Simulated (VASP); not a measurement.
Write the native input for VASP 6.6.1 that does the following.

* Task: relaxation of cell and atoms
* Functional: rev-vdW-DF2
* Potentials or basis: VASP PAW PBE potentials, release 64 (Sb, Mg)
* Cutoff: 600 eV
* k mesh: 7 × 7 × 4
* Occupations: fermi-dirac, width 0.05 eV
* Spin: no spin polarisation
* Further INCAR settings: ALGO = Normal; EDIFF = 1e-06; IBRION = 2; EDIFFG = -0.005; NSW = 60; ISIF = 3

The structure of Mg3Sb2 lies in POSCAR:

```
Mg3Sb2
1.0
    4.5820000000      0.0000000000      0.0000000000
   -2.2910000000      3.9681284001      0.0000000000
    0.0000000000      0.0000000000      7.2440000000
Sb Mg
2 3
Direct
    0.6666666667      0.3333333333      0.7650000000
    0.3333333333      0.6666666667      0.2350000000
    0.0000000000      0.0000000000      0.0000000000
    0.6666666667      0.3333333333      0.3700000000
    0.3333333333      0.6666666667      0.6300000000
```

One way to write it, as run:

INCAR

```
SYSTEM = Mg3Sb2
AGGAC    = 0.0          
ALGO     = Normal         ! electronic algorithm
EDIFF    = 1E-6           ! SCF threshold, eV
EDIFFG   = -0.005         ! ionic threshold
ENCUT    = 600            ! plane-wave cutoff, eV
GGA      = MK             ! functional
IBRION   = 2              ! ionic algorithm
ISIF     = 3              ! what is computed and relaxed
ISMEAR   = -1             ! smearing method
LASPH    = .TRUE.         ! aspherical terms in the spheres
LCHARG   = .FALSE.        ! write CHGCAR
LREAL    = .FALSE.        ! projectors in reciprocal space
LUSE_VDW = .TRUE.       
LWAVE    = .FALSE.        ! write WAVECAR
NELM     = 80             ! most SCF steps
NSW      = 60             ! ionic steps
PARAM1   = 0.1234       
PARAM2   = 0.711357     
PREC     = Accurate       ! precision mode
SIGMA    = 0.05           ! smearing width, eV
ZAB_VDW  = -1.8867
```

KPOINTS

```
k-points
0
G
  7 7 4
  0 0 0
```

Potentials or basis: VASP PAW PBE potentials, release 64 (Sb, Mg).

Command:

```console
$ cat potpaw_PBE.64/Sb/POTCAR potpaw_PBE.64/Mg/POTCAR > POTCAR
$ mpirun -np 1 vasp_std > vasp.out
```

Results of the run:

```
Relaxed volume                         : 26.24 Å³/atom
Relaxed cell                           : a = 4.573 Å, b = 4.573 Å, c = 7.246 Å, α = 90.00°, β = 90.00°, γ = 120.00°
Space group after relaxing (to 0.05 Å) : P-3m1 (No. 164)
Energy gained by relaxing              : 7.0 meV/atom
Ionic steps                            : 11
Pressure after relaxing                : 0.0 GPa
Largest force after relaxing           : 0.003 eV/Å
Band gap on the k mesh                 : 0.23 eV, indirect (least direct gap 1.09 eV)
```

Caveat: the PAW data sets were made with another functional, which shifts forces and pressure a little; spin-orbit coupling is left out, which moves the levels of the heavy elements; an odd mesh through Γ misses points on the zone boundary, where band edges often lie.

Wall time 15 min on 1 thread of Intel(R) Xeon(R) Platinum 8375C CPU @ 2.90GHz (Ice Lake), with other jobs on the host, peak memory 0.79 GiB.
